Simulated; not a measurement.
A plane-wave DFT run (scalar-relativistic PAW potentials unless the input names others): input and command.

```yaml
crystal:
  lattice:
    - [-1.641, 1.641, -1.641]
    - [-1.641, -1.641, 1.641]
    - [0.0, 6.3518679656, 6.3518679656]
  atoms:
    - { symbol: Ti, position: [0.0, 0.0, 0.9042221959] }
    - { symbol: Ti, position: [0.5, 0.5, 0.1291745994] }
    - { symbol: Ti, position: [0.0, 0.0, 0.3875237982] }
    - { symbol: Ti, position: [0.5, 0.5, 0.6458729971] }
basis:
  ecutwfc: "120 eV"
kpoints:
  mp_grid: { grid: [17, 17, 5] }
hamiltonian:
  xc: pbesol
scf:
  occupations: { method: gaussian, width: 0.15 }
  max_iter: 50
output:
  forces: true
  eigenvalues: true
  stress: true
```

```bash
dft run input.yaml --threads 2 --pin off --max-ram 5120MiB --backend cpu --events-out ev --progress --plain --runs-dir out
```

Abridged log:
```
Pseudopotentials: kind: paw
Pseudopotential: Ti, paw, valence charge 12, recommended cutoff 420 eV (normal)
Functional definition: PBEsol
Crystal: 4 atoms, lattice volume = 68.419 Å³
Basis set: ecut = 120 eV, 211 PW (Γ), exchange–correlation on 24×24×72 points (8 copies of the dense FFT grid, shifted against one another)
Bands: 29, of which v1, the nominal top of the filled ones, is band 24 counted from 1 (23 counted from 0)
Symmetry: 8 space group operations
Space group: Cmme (ITA 67), of the structure as read, at distance tolerance 4.1e-5 Å
k-points: 243 of 1445
Initial density: superposition of atomic densities (neutral atoms: chi_scale 0, normalization atom), corrected by the library's trained network
Initial wavefunctions: pseudopotential atomic-orbital guess
Functional: x = pbesol(κ = 0.804, μ = 0.12345679), c = pbesol(β = 0.046)
SCF iter   1: F=—  HF=-9742.109792 eV  |F-HF|=—  |Δ(HF+E_count)|=         —  Δρ=4.00e-1  dr2=7.17e1  ethr=1.77e-3  ⟨swp⟩=4.2  Hψ=27961  notcnv=0
SCF iter   2: F=—  HF=-9708.501263 eV  |F-HF|=—  |Δ(HF+E_count)|=    3.36e1  Δρ=2.37e-1  dr2=2.58e1  ethr=1.77e-3  ⟨swp⟩=3.0  Hψ=17523  notcnv=0  defer=45
SCF iter   3: F=—  HF=-9691.702019 eV  |F-HF|=—  |Δ(HF+E_count)|=    1.68e1  Δρ=1.49e-2  dr2=8.24e-2  ethr=1.77e-3  ⟨swp⟩=4.7  Hψ=19647  notcnv=0  defer=44
SCF iter   4: F=—  HF=-9691.795571 eV  |F-HF|=—  |Δ(HF+E_count)|=   9.36e-2  Δρ=4.23e-3  dr2=9.14e-3  ethr=1.72e-4  ⟨swp⟩=2.3  Hψ=11236  notcnv=0  defer=9
SCF iter   5: F=—  HF=-9691.795418 eV  |F-HF|=—  |Δ(HF+E_count)|=   1.53e-4  Δρ=1.12e-3  dr2=9.84e-4  ethr=1.90e-5  ⟨swp⟩=1.1  Hψ=7147  notcnv=0  defer=9
SCF iter   6: F=—  HF=-9691.795339 eV  |F-HF|=—  |Δ(HF+E_count)|=   7.81e-5  Δρ=1.99e-4  dr2=4.38e-5  ethr=2.05e-6  ⟨swp⟩=1.7  Hψ=7590  notcnv=0  defer=9
SCF iter   7: F=—  HF=-9691.796461 eV  |F-HF|=—  |Δ(HF+E_count)|=   1.12e-3  Δρ=4.88e-5  dr2=6.10e-6  ethr=9.13e-8  ⟨swp⟩=2.0  Hψ=8870  notcnv=0  defer=10
SCF iter   8: F=—  HF=-9691.796461 eV  |F-HF|=—  |Δ(HF+E_count)|=   5.11e-7  Δρ=1.43e-5  dr2=2.50e-7  ethr=1.27e-8  ⟨swp⟩=1.1  Hψ=7108  notcnv=0  defer=9
SCF iter   9: F=-9691.796461 eV  HF=-9691.796461 eV  |F-HF|=1.16e-9  |Δ(HF+E_count)|=   2.87e-8  Δρ=2.25e-6  dr2=2.50e-9  ethr=2.08e-10  ⟨swp⟩=6.9  Hψ=23873  notcnv=0
SCF 1 converged in 9 iterations: F = -9691.796461 eV  dr2 = 2.50e-9
SCF converged after 9 iterations
Free energy (F): -9691.796461 eV
Harris-Foulkes:  -9691.796461 eV  (|F-HF|=1.16e-9)
Internal energy: -9691.717732 eV  (E = F + TS)
E sigma→0 (E₀):  -9691.757096 eV
Entropy (-TS):   -0.078729 eV (-19.682 meV/atom)
Fermi energy:    14.411542 eV
--- Forces (eV/Å), atoms counted from 1 ---
  atom   1  Ti     0.00000000    -3.23578731    -3.23578731
  atom   2  Ti     0.00000000     3.23578731     3.23578731
  atom   3  Ti     0.00000000    -0.24616137    -0.24616137
  atom   4  Ti     0.00000000     0.24616137     0.24616137
--- Stress (GPa, compression-positive) ---
      -61.907544       0.000000       0.000000
        0.000000     -63.015716      11.027473
        0.000000      11.027473     -63.015716
  P = ⅓ Tr σ = -62.6463 GPa (-626.463 kbar)
```

**Question.** What should be changed?

**Answer.** The fault is a cutoff far too low (basis.ecutwfc: 420 → "120 eV", the first being the value of the sound run). Setting it back cures it. The log, from which this was withheld above, says: «Warning: basis.ecutwfc = 120 eV is below the records' recommended 420 eV, and the density's cutoff is lower with it unless basis.ecutrho_ratio is high enough to keep the records' density cutoff: compare with a run at a higher cutoff» The run converged all the same, with an energy at zero smearing 50.8 eV/atom above the reference's, pressure -62.65 GPa, largest force 4.576 eV/Å, no gap on the mesh, so convergence alone doesn't show that an input is right. A reference run from the same start on usual settings converged with pressure -3.02 GPa, largest force 0.671 eV/Å, no gap on the mesh.

Time: 3.7 s on 2 threads of Arm Neoverse V1, on a shared host, peak memory 0.36 GiB.